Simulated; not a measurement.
Runs of the program on Te2W. It takes space group P6_3/mmc (No. 194, hexagonal). The conventional cell has a = 3.562 Å, b = 3.562 Å, c = 14.847 Å, α = 90.00°, β = 90.00°, γ = 120.00°. Around W (site symmetry -6m2) lie 6 Te at 2.73 Å. Te (site symmetry 3m) has 3 W at 2.73 Å as nearest neighbours. Measurements of this composition are mostly on another form, of space group No. 31.

| task | level | cell | cutoff (eV) | points for each segment of the path | gap on the mesh (eV) | pressure (GPa) | relaxed volume (Å³/atom) | largest force (eV/Å) |
| --- | --- | --- | --- | --- | --- | --- | --- | --- |
| relaxation of cell and atoms | PBEsol | relaxed | 420 | - | 0.87 | 0.0 | 24.85 | - |
| relaxation of cell and atoms | PBE | relaxed | 420 | - | 1.01 | 0.0 | 28.20 | - |
| band structure | LDA | as given | 420 | 14 | 0.94 | -4.4 | - | (a) |
| band structure | r2SCAN | as given | 500 | 14 | 1.05 | 0.0 | - | - |
| band structure | PBEsol | as given | 420 | 14 | 0.94 | -2.5 | - | 0.06 |
| band structure | PBE | as given | 420 | 14 | (b) | 1.2 | - | 0.27 |
| relaxation of cell and atoms | LDA | relaxed | 420 | - | 0.85 | 0.0 | 24.13 | - |

Alike in all rows: potentials or basis built-in PAW; no spin polarisation; k mesh 9 × 9 × 2; smearing fermi-dirac 0.05 eV.

**Question.** Estimate the missing entries.

**Answer.** (a) 0.29; (b) 0.95.

Caveats: spin-orbit coupling is left out, which moves the levels of the heavy elements; the PAW data sets come from PBE, with cores solved anew for the run's functional, which leaves a small shift of forces and pressure (some runs); this functional lacks dispersion, which binds the layers, so the pressure and a relaxed spacing across them are unreliable (some runs); odd divisions of the mesh miss points on the zone boundary, where band edges often lie, so the gap on the mesh can be too wide (some runs); the plane-wave basis is chosen anew once the cell has moved, so the energies of steps on either side of that aren't comparable (some runs).

A k mesh can miss the band edges, and the runs leave out spin-orbit coupling on Te, W.

Wall-clock times with 6 atoms in the input: PBEsol band structure, 29 s; PBE band structure, 30 s; LDA band structure, 44 s; PBEsol cell relaxation, 50 s; PBE cell relaxation, 61 s; LDA cell relaxation, 68 s; r2SCAN band structure, 73 s. They ran on one thread of Intel Xeon at 2.3 GHz. Launch command: `dft run input.yaml --threads 1 --pin off --max-ram 3584MiB --backend cpu --events-out ev --progress --plain --runs-dir out`. Each time covers all that its run computed. The hosts were shared, so the times are rough. The program was a development build.
